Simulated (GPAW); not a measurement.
MoW:

```
CELL_PARAMETERS angstrom
1.57928 -2.23430 0.00000
1.57928 2.23430 0.00000
0.00000 0.00000 4.48659
ATOMIC_POSITIONS crystal
W 0.50000 0.50000 0.50000
Mo 0.00000 0.00000 0.00000
```

The cell comes from a database or a generator and needn't be the stable form of this composition.

| Item | Value |
| --- | --- |
| Program | GPAW 26.7.0 |
| Task | relaxation of cell and atoms |
| Functional | PBEsol |
| Dispersion | D3(BJ)+ATM |
| Potentials or basis | PAW data sets generated in the run's folder for this functional |
| Cutoff | 600 eV |
| Basis | pw |
| k mesh | 8 × 8 × 5 |
| Occupations | fermi-dirac, width 0.05 eV |
| Spin | no spin polarisation |

At the start: pressure -11.7 GPa; volume 15.83 Å³/atom.

Question: How do energy, volume and symmetry change on relaxing?

Answer: Over 5 steps the energy falls by 24.5 meV/atom and the volume is 15.20 Å³/atom (-4.0 %); space group Cmmm (No. 65, to 0.05 Å).

Step by step:
```tsv
step	energy change (eV)	largest force (eV/Å)	pressure (GPa)	volume (Å³)
1	0.0000	0.0000	-11.70	31.66
2	-0.0404	0.0000	-4.79	30.89
3	-0.0481	0.0000	0.33	30.37
4	-0.0484	0.0000	0.18	30.39
5	-0.0490	0.0000	-0.02	30.40
```

Final structure:
```cif
data_structure
_symmetry_space_group_name_H-M 'P 1'
_symmetry_Int_Tables_number 1
_cell_length_a 2.7118
_cell_length_b 2.7118
_cell_length_c 4.3909
_cell_angle_alpha 90.000
_cell_angle_beta 90.000
_cell_angle_gamma 109.672
_cell_volume 30.40
loop_
_atom_site_label
_atom_site_type_symbol
_atom_site_fract_x
_atom_site_fract_y
_atom_site_fract_z
_atom_site_occupancy
W1 W 0.50000 0.50000 0.50000 1
Mo1 Mo 0.00000 0.00000 0.00000 1
```

Caveat: the real-space grid changes only in steps as the cell moves; pairwise dispersion overbinds metals, which lowers pressure and volume.

Timing: the GPAW run behind this (2 atoms in its input) took 59 s of wall time on one thread of AMD EPYC 9R45 (Zen 5). The host was shared with other jobs, which can slow a run.
